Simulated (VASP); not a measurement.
# BaZrO₃: X-ray absorption at a core edge

BaZrO₃, Pm-3m (no. 221), 40 atoms in the cell. PBE, X-ray absorption, initial state without a core hole; PAW potentials O_GW, Ba_sv_GW, Zr_sv_GW (PBE set).

Element with the hole: O; Shell: 1s; Excited electron: none; Cell repeated: 2 × 2 × 2.

## Input

INCAR:
```
SYSTEM = BaZrO3
ALGO = Normal ; CH_AMPLIFICATION = 400.0
CH_LSPEC = .TRUE. ; CH_NEDOS = 2000
CH_SIGMA = 0.3 ; CLL = 0
CLN = 1 ; CLNT = 1
CLZ = 1 ; EDIFF = 1E-5
ENCUT = 450 ; GGA = PE
ICORELEVEL = 1 ; ISMEAR = 0
LASPH = .TRUE. ; LCHARG = .FALSE.
LREAL = Auto ; LWAVE = .FALSE.
NBANDS = 424 ; NELM = 120
PREC = Normal ; SIGMA = 0.1
```

KPOINTS:
```
k-points
0
Gamma
  2 2 2
```

POSCAR:
```
BaZrO3
1.0
    8.3826800000      0.0000000000      0.0000000000
    0.0000000000      8.3826800000      0.0000000000
    0.0000000000      0.0000000000      8.3826800000
O O Ba Zr
1 23 8 8
Direct
    0.2500000000      0.2500000000      0.0000000000
    0.2500000000      0.2500000000      0.5000000000
    0.2500000000      0.7500000000      0.0000000000
    0.2500000000      0.7500000000      0.5000000000
    0.7500000000      0.2500000000      0.0000000000
    0.7500000000      0.2500000000      0.5000000000
    0.7500000000      0.7500000000      0.0000000000
    0.7500000000      0.7500000000      0.5000000000
    0.2500000000      0.0000000000      0.2500000000
    0.2500000000      0.0000000000      0.7500000000
    0.2500000000      0.5000000000      0.2500000000
    0.2500000000      0.5000000000      0.7500000000
    0.7500000000      0.0000000000      0.2500000000
    0.7500000000      0.0000000000      0.7500000000
    0.7500000000      0.5000000000      0.2500000000
    0.7500000000      0.5000000000      0.7500000000
    0.0000000000      0.2500000000      0.2500000000
    0.0000000000      0.2500000000      0.7500000000
    0.0000000000      0.7500000000      0.2500000000
    0.0000000000      0.7500000000      0.7500000000
    0.5000000000      0.2500000000      0.2500000000
    0.5000000000      0.2500000000      0.7500000000
    0.5000000000      0.7500000000      0.2500000000
    0.5000000000      0.7500000000      0.7500000000
    0.0000000000      0.0000000000      0.0000000000
    0.0000000000      0.0000000000      0.5000000000
    0.0000000000      0.5000000000      0.0000000000
    0.0000000000      0.5000000000      0.5000000000
    0.5000000000      0.0000000000      0.0000000000
    0.5000000000      0.0000000000      0.5000000000
    0.5000000000      0.5000000000      0.0000000000
    0.5000000000      0.5000000000      0.5000000000
    0.2500000000      0.2500000000      0.2500000000
    0.2500000000      0.2500000000      0.7500000000
    0.2500000000      0.7500000000      0.2500000000
    0.2500000000      0.7500000000      0.7500000000
    0.7500000000      0.2500000000      0.2500000000
    0.7500000000      0.2500000000      0.7500000000
    0.7500000000      0.7500000000      0.2500000000
    0.7500000000      0.7500000000      0.7500000000
```

Commands:
```
cat potpaw_PBE.64/O_GW/POTCAR potpaw_PBE.64/O_GW/POTCAR potpaw_PBE.64/Ba_sv_GW/POTCAR potpaw_PBE.64/Zr_sv_GW/POTCAR > POTCAR
mpirun -np 4 vasp_std > vasp.out
```

## Result

- Onset on the program's own scale (eV): 524.3
- Main peak above the onset (eV): 5.6

Peaks of the broadened spectrum:

| Above the onset (eV) | Height relative to the largest peak |
|---|---|
| 1.8 | 0.90 |
| 3.4 | 0.99 |
| 5.6 | 1.00 |
| 11.5 | 0.89 |
| 16.5 | 0.58 |
| 18.7 | 0.38 |

Spectrum, largest value 1:

| Energy from the onset (eV) | Intensity |
|---|---|
| -3 | 0.01 |
| -2 | 0.00 |
| -1 | 0.07 |
| 0 | 0.43 |
| 1 | 0.81 |
| 2 | 0.90 |
| 3 | 0.98 |
| 4 | 0.98 |
| 5 | 0.96 |
| 6 | 0.97 |
| 7 | 0.85 |
| 8 | 0.58 |
| 9 | 0.30 |
| 10 | 0.54 |
| 11 | 0.83 |
| 12 | 0.81 |
| 13 | 0.45 |
| 14 | 0.30 |
| 15 | 0.39 |
| 16 | 0.54 |
| 17 | 0.52 |
| 18 | 0.36 |
| 19 | 0.37 |
| 20 | 0.22 |

The onset is where the spectrum, broadened by 0.6 eV, first reaches half the height of its first peak; its absolute energy rests on the level of a frozen core, so only differences between like runs count.

VASP 6.6.1 took 249 s on 4 cores (Intel Xeon 6975P-C (Granite Rapids)), a shared host.
